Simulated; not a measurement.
CsTe2O6 (R-3m) from a database of computed structures at its r2SCAN geometry, run at 3 levels of theory. Calculated for a static, non-magnetic cell.

The r2SCAN input:
```yaml
crystal:
  lattice:
    - [3.6586219561, 2.1123063712, 6.1235339695]
    - [-3.6586219561, 2.1123063712, 6.1235339695]
    - [0.0, -4.2246127424, 6.1235339695]
  atoms:
    - { symbol: Cs, position: [0.8773129966, 0.8773129966, 0.8773129966] }
    - { symbol: Cs, position: [0.1226870034, 0.1226870034, 0.1226870034] }
    - { symbol: Te, position: [0.5, 0.0, 0.5] }
    - { symbol: Te, position: [0.5, 0.5, 0.0] }
    - { symbol: Te, position: [0.5, 0.5, 0.5] }
    - { symbol: Te, position: [0.0, 0.5, 0.5] }
    - { symbol: O, position: [0.5748180134, 0.1848739756, 0.1848739756] }
    - { symbol: O, position: [0.8377686993, 0.4289488723, 0.4289488723] }
    - { symbol: O, position: [0.8151260244, 0.4251819866, 0.8151260244] }
    - { symbol: O, position: [0.1848739756, 0.5748180134, 0.1848739756] }
    - { symbol: O, position: [0.4289488723, 0.4289488723, 0.8377686993] }
    - { symbol: O, position: [0.4251819866, 0.8151260244, 0.8151260244] }
    - { symbol: O, position: [0.4289488723, 0.8377686993, 0.4289488723] }
    - { symbol: O, position: [0.5710511277, 0.1622313007, 0.5710511277] }
    - { symbol: O, position: [0.8151260244, 0.8151260244, 0.4251819866] }
    - { symbol: O, position: [0.5710511277, 0.5710511277, 0.1622313007] }
    - { symbol: O, position: [0.1622313007, 0.5710511277, 0.5710511277] }
    - { symbol: O, position: [0.1848739756, 0.1848739756, 0.5748180134] }
kpoints:
  mp_grid: { grid: [4, 4, 4] }
  band_path:
    path:
      - [0.0, 0.0, 0.0]
      - [0.5, 0.5, 0.5]
      - [0.7540068328, 0.2459931672, 0.5]
      - [0.5, -0.2459931672, 0.2459931672]
      - [0.5, 0.0, 0.0]
      - [0.3729965836, -0.3729965836, 0.0]
      - [0.6270034164, 0.0, 0.3729965836]
      - [0.5, 0.0, 0.5]
      - [0.395833, 0.494792, -0.390625]
    npoints: 1
hamiltonian:
  xc: r2scan
scf:
  occupations: { method: fixed }
  n_extra_bands: 8
output:
  forces: true
  stress: true
  eigenvalues: true
  write_density: true
  write_potential: true
  elf: true
  volumetric_format: npy
```

Main results, then, where recorded, the levels near the gap in eV from the Fermi energy (columns number the bands from 0), one row a point of the path (Γ, T, H₂, H₀, L, S₀, S₂, F, (0.396, 0.495, -0.391)):
```
Crystal: 18 atoms, lattice volume = 283.941 Å³
Symmetry: 12 space group operations
Space group: R-3m (ITA 166)
```
```
Basis set: ecut = 500 eV, 7247 PW (Γ)
k-points: 13 of 64
SCF converged after 8 iterations
Free energy (F): -46166.154062 eV
Fermi energy:    7.866812 eV
--- Forces (eV/Å), atoms counted from 1 ---
  atom   1  Cs      0.00000      0.00000      0.00077
  atom   2  Cs      0.00000      0.00000    -0.00077
  atom   3  Te      0.00000      0.00000      0.00000
  atom   4  Te      0.00000      0.00000      0.00000
  atom   5  Te      0.00000      0.00000      0.00000
  atom   6  Te      0.00000      0.00000      0.00000
  atom   7  O       0.00069      0.00040      0.00091
  atom   8  O     -0.00153    -0.00088    -0.00121
  atom   9  O       0.00069    -0.00040    -0.00091
  atom  10  O     -0.00069      0.00040      0.00091
  atom  11  O       0.00000      0.00177    -0.00121
  atom  12  O     -0.00069    -0.00040    -0.00091
  atom  13  O       0.00153    -0.00088    -0.00121
  atom  14  O     -0.00153      0.00088      0.00121
  atom  15  O       0.00000      0.00080    -0.00091
  atom  16  O       0.00000    -0.00177      0.00121
  atom  17  O       0.00153      0.00088      0.00121
  atom  18  O       0.00000    -0.00080      0.00091
--- Stress (GPa, compression-positive) ---
        0.011437       0.000000       0.000000
        0.000000       0.011437       0.000000
        0.000000       0.000000       0.019808
  P = ⅓ Tr σ = 0.0142 GPa (0.142 kbar)
```
```tsv
band_72	band_73	band_74	band_75	band_76	band_77	band_78	band_79
-2.598	-2.297	-2.058	-2.058	-1.688	2.582	3.709	3.709
-2.468	-2.128	-1.894	-1.894	0.000	0.978	3.054	3.054
-2.197	-2.164	-1.863	-1.848	-0.016	1.832	2.180	2.385
-2.197	-2.164	-1.863	-1.848	-0.016	1.832	2.180	2.385
-2.299	-2.053	-1.996	-1.991	-0.238	1.942	2.507	3.363
-2.255	-2.159	-1.950	-1.816	-0.081	1.791	2.251	2.563
-2.255	-2.159	-1.950	-1.816	-0.081	1.791	2.251	2.563
-2.209	-2.169	-1.928	-1.842	-0.217	1.381	2.459	2.692
-2.303	-2.219	-1.891	-1.836	0.008	1.162	2.719	2.821
```

With r2SCAN the valence top lies at k = (0.396, 0.495, -0.391) and the conduction bottom at T, 0.97 eV higher; the smallest vertical gap, at T, is 0.98 eV. Least and direct gap differ so little that the kind isn't settled.

Problem. Another run on the same cell gave
```
Basis set: ecut = 420 eV, 5619 PW (Γ)
k-points: 13 of 64
hybrid outer 1: dexx = +7.636e-2 eV, tail = 5.07e-4 eV
hybrid outer 2: dexx = +5.956e-6 eV, tail = 8.63e-8 eV, Δε = 3.70e-3 eV, ΔF = 1.65e-2 eV/Å
hybrid outer 3: dexx = +3.618e-9 eV, tail = 1.12e-9 eV, Δε = 4.53e-5 eV, ΔF = 8.53e-5 eV/Å
hybrid SCF converged: 3 outer / 15 inner (+6 warm-up)
Free energy (F): -46085.232542 eV
Fermi energy:    7.469425 eV
--- Forces (eV/Å), atoms counted from 1 ---
  atom   1  Cs      0.00000      0.00000    -0.00897
  atom   2  Cs      0.00000      0.00000      0.00897
  atom   3  Te      0.00000      0.00000      0.00000
  atom   4  Te      0.00000      0.00000      0.00000
  atom   5  Te      0.00000      0.00000      0.00000
  atom   6  Te      0.00000      0.00000      0.00000
  atom   7  O     -0.15096    -0.08716      0.10954
  atom   8  O       0.00080      0.00046      0.37436
  atom   9  O     -0.15096      0.08716    -0.10954
  atom  10  O       0.15096    -0.08716      0.10954
  atom  11  O       0.00000    -0.00092      0.37436
  atom  12  O       0.15096      0.08716    -0.10954
  atom  13  O     -0.00080      0.00046      0.37436
  atom  14  O       0.00080    -0.00046    -0.37436
  atom  15  O       0.00000    -0.17431    -0.10954
  atom  16  O       0.00000      0.00092    -0.37436
  atom  17  O     -0.00080    -0.00046    -0.37436
  atom  18  O       0.00000      0.17431      0.10954
--- Stress (GPa, compression-positive) ---
       -1.143016       0.000000       0.000000
        0.000000      -1.143016       0.000000
        0.000000       0.000000      -1.740206
  P = ⅓ Tr σ = -1.3421 GPa (-13.421 kbar)
```
```tsv
band_72	band_73	band_74	band_75	band_76	band_77	band_78	band_79
-3.077	-2.774	-2.544	-2.544	-1.825	3.186	4.290	4.290
-2.906	-2.596	-2.347	-2.347	-0.008	1.538	3.736	3.736
-2.658	-2.600	-2.327	-2.315	-0.002	2.463	2.803	3.018
-2.658	-2.600	-2.327	-2.315	-0.002	2.463	2.803	3.018
-2.766	-2.520	-2.479	-2.451	-0.234	2.538	3.182	4.121
-2.714	-2.626	-2.419	-2.284	-0.066	2.398	2.876	3.241
-2.714	-2.626	-2.419	-2.284	-0.066	2.398	2.876	3.241
-2.655	-2.649	-2.398	-2.313	-0.205	1.958	3.127	3.353
-2.745	-2.673	-2.348	-2.295	0.007	1.739	3.373	3.481
```
Which level of theory gave it?

Solution. It is HSE06, judged by the exchange loop and the size of the gap (a near hybrid could fit too), on 4×4×4; the blocks that differ from the first input, but for the band path:
```yaml
hamiltonian:
  xc: hse06
```
With HSE06 the valence top lies at k = (0.396, 0.495, -0.391) and the conduction bottom at T, 1.53 eV higher; the smallest vertical gap, at T, is 1.55 eV. Least and direct gap differ so little that the kind isn't settled. With the atoms held, the mean pressure is -1.3 GPa (compression positive). (The program warns that its thresholds are loose for a hybrid's stress.)

PBE0. Against the first input these blocks differ (the band path and keys that only write files left aside):
```yaml
hamiltonian:
  xc: pbe0
```

```
Basis set: ecut = 420 eV, 5619 PW (Γ)
k-points: 13 of 64
Exchange kernel: α = 0.2500, full range, Wigner–Seitz truncation, v(0) = 23960.7335 eV·Å³, q-mesh 4×4×4
hybrid outer 1: dexx = +1.105e-1 eV, tail = 6.07e-4 eV
hybrid outer 2: dexx = +1.024e-5 eV, tail = 1.43e-7 eV, Δε = 5.97e-3 eV, ΔF = 1.65e-2 eV/Å
hybrid outer 3: dexx = +5.923e-9 eV, tail = 3.34e-9 eV, Δε = 6.64e-5 eV, ΔF = 1.52e-4 eV/Å
hybrid SCF converged: 3 outer / 17 inner (+6 warm-up)
Free energy (F): -46080.921374 eV
Fermi energy:    7.143138 eV
--- Forces (eV/Å), atoms counted from 1 ---
  atom   1  Cs      0.00000      0.00000    -0.00955
  atom   2  Cs      0.00000      0.00000      0.00955
  atom   3  Te      0.00000      0.00000      0.00000
  atom   4  Te      0.00000      0.00000      0.00000
  atom   5  Te      0.00000      0.00000      0.00000
  atom   6  Te      0.00000      0.00000      0.00000
  atom   7  O     -0.15330    -0.08851      0.11304
  atom   8  O       0.03173      0.01832      0.42828
  atom   9  O     -0.15330      0.08851    -0.11304
  atom  10  O       0.15330    -0.08851      0.11304
  atom  11  O       0.00000    -0.03664      0.42828
  atom  12  O       0.15330      0.08851    -0.11304
  atom  13  O     -0.03173      0.01832      0.42828
  atom  14  O       0.03173    -0.01832    -0.42828
  atom  15  O       0.00000    -0.17701    -0.11304
  atom  16  O       0.00000      0.03664    -0.42828
  atom  17  O     -0.03173    -0.01832    -0.42828
  atom  18  O       0.00000      0.17701      0.11304
--- Stress (GPa, compression-positive) ---
       -1.205235       0.000000       0.000000
        0.000000      -1.205235       0.000000
        0.000000       0.000000      -1.911718
  P = ⅓ Tr σ = -1.4407 GPa (-14.407 kbar)
```
```tsv
band_72	band_73	band_74	band_75	band_76	band_77	band_78	band_79
-3.153	-2.845	-2.619	-2.619	-1.881	3.879	4.985	4.985
-2.976	-2.667	-2.420	-2.420	0.000	2.174	4.436	4.436
-2.734	-2.671	-2.399	-2.390	-0.007	3.137	3.487	3.703
-2.734	-2.671	-2.399	-2.390	-0.007	3.137	3.487	3.703
-2.842	-2.595	-2.555	-2.524	-0.252	3.209	3.881	4.828
-2.787	-2.700	-2.493	-2.357	-0.074	3.069	3.558	3.938
-2.787	-2.700	-2.493	-2.357	-0.074	3.069	3.558	3.938
-2.726	-2.725	-2.470	-2.387	-0.216	2.617	3.822	4.047
-2.818	-2.745	-2.422	-2.367	0.018	2.379	4.065	4.175
```

With PBE0 the valence top lies at k = (0.396, 0.495, -0.391) and the conduction bottom at T, 2.16 eV higher; the smallest vertical gap, at T, is 2.17 eV. Least and direct gap differ so little that the kind isn't settled. With the atoms held, the mean pressure is -1.4 GPa (compression positive). The stress of a hybrid is loosely converged here.

Totals of different functionals can't be compared.

No spin-orbit coupling is included; it can move band edges with weight on the heavy atoms by tenths of an eV.

Wall times with 18 atoms in the input: r2SCAN single point, 8.5 s; PBE band structure, 12 s; PBE relaxation, 18 s; r2SCAN relaxation, 19 s; HSE06 single point, 2.3 min; PBE0 single point, 2.3 min. They ran on one NVIDIA H100 GPU, with 4 threads of AMD EPYC 7R13 (Zen 3). Each time covers all that its run computed. The hosts were shared, so the times are rough. The program was a development build.
